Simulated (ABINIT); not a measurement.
The system is NbRu.

```
Ru Nb
1.0
     3.00000    0.00000    0.00000
     0.00000    3.00000    0.00000
     0.00000    0.00000    3.38000
Ru Nb
1 1
Direct
  0.50000 0.50000 0.50000
  0.00000 0.00000 0.00000
```

```yaml
Program: ABINIT 10.8.3 (patched build)
Task: single point
Functional: PBE
Potentials_or_basis: JTH PAW PBE v2.0
Cutoff: 435 eV
k_mesh: 9 × 9 × 8
Occupations: fermi-dirac, width 0.05 eV
Spin: no spin polarisation
```

On this cell: pressure 12.5 GPa; largest force under 0.003 eV/Å; band gap on the k mesh none (metal or under the smearing width).

The same run follows on a disturbed copy (atoms moved at random, drawn with an rms of 0.05 Å):

```
CELL_PARAMETERS angstrom
3.00000 0.00000 0.00000
0.00000 3.00000 0.00000
0.00000 0.00000 3.38000
ATOMIC_POSITIONS crystal
Ru 0.49761 0.51163 0.51026
Nb 0.98821 0.99685 0.99057
```

Problem. What does the disturbed cell give?

Solution. The energy (extrapolated to zero smearing) moves by +8.8 meV/atom; pressure 13.1 GPa; largest force 0.412 eV/Å; band gap on the k mesh none (metal or under the smearing width).

Forces on the atoms (eV/Å):
```
Ru  -0.148 -0.232 -0.308
Nb   0.148  0.232  0.308
```

Stress tensor (GPa, compression positive):
```
13.95  0.05  0.04
 0.05 13.66  0.04
 0.04  0.04 11.61
```

Of two timed runs behind this (PBE single point; inputs of 2 atoms), the shorter needed 50 s of wall time and the longer 3.6 min, on one thread of Arm Neoverse N1. Launch command: `abinit run.abi > log 2>&1`. The hosts were shared with other jobs, which can slow a run.
